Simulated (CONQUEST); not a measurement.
A run of CONQUEST 1.3 is set up as follows.

Contents of Conquest_input:

```
IO.Title YGa2
IO.Coordinates coords.dat
IO.FractionalAtomicCoords T
IO.Iprint 2
IO.Iprint_init 1
General.NumberOfSpecies 2
General.PseudopotentialType hamann
General.FunctionalType -110131
General.DifferentFunctional T
AtomMove.TypeOfRun static
AtomMove.FullStress T
Grid.GridCutoff 60
DM.SolutionMethod diagon
Diag.MPMesh T
Diag.GammaCentred T
Diag.MPMeshX 7
Diag.MPMeshY 6
Diag.MPMeshZ 4
Diag.kT 0.00183747
minE.SCTolerance 1e-6
Basis.MultisiteSF T
Multisite.LFD T
Multisite.Smear T
SC.MaxIters 100
IO.AtomChargeOutput T
SC.AbsResidual T
IO.DumpChargeDensity T
IO.DumpTotPot T
%block ChemicalSpeciesLabel
1 88.910 Y
2 69.720 Ga
%endblock
%block Y
Atom.NumberOfSupports 10
Atom.MultisiteRange 8
Atom.LFDRange 8
%endblock
%block Ga
Atom.NumberOfSupports 9
Atom.MultisiteRange 8
Atom.LFDRange 8
%endblock
```

File coords.dat:

```
    7.7686640983     0.0000000000     0.0000000000
    0.0000000000     7.9689750675     0.0000000000
    0.0000000000     0.0000000000    13.8026697022
6
  0.9972660000   0.4944655000   0.4939465000 1 T T T
  0.9972660000   0.9944655000   0.9939465000 1 T T T
  0.4946860000   0.0046015000   0.6647995000 2 T T T
  0.4946860000   0.5046015000   0.1647995000 2 T T T
  0.5013380000   0.0006455000   0.3295815000 2 T T T
  0.5013380000   0.5006455000   0.8295815000 2 T T T
```

Potentials or basis: PseudoDojo NC PBE, DZ, multi-site functions of range 8 bohr, grid cutoff 60 Ha.

Launch:

```console
$ Conquest
```

(1) Predict the band gap on the k mesh.

(2) Estimate the pressure.

## Answers

(1) none (metal or under the smearing width).

(2) 2.6 GPa.

Caveat: the potentials were made for another functional, which shifts forces and pressure; the atomic basis is small; multi-site functions contract the basis, which raises the energy a little and makes forces and stress less exact; the basis of atomic orbitals isn't converged, which shifts pressures, moduli and gaps.

Timing: the OLYP single point behind this needed 6.3 min on one thread of AMD EPYC 7R43 (Zen 3). The host was shared with other jobs.
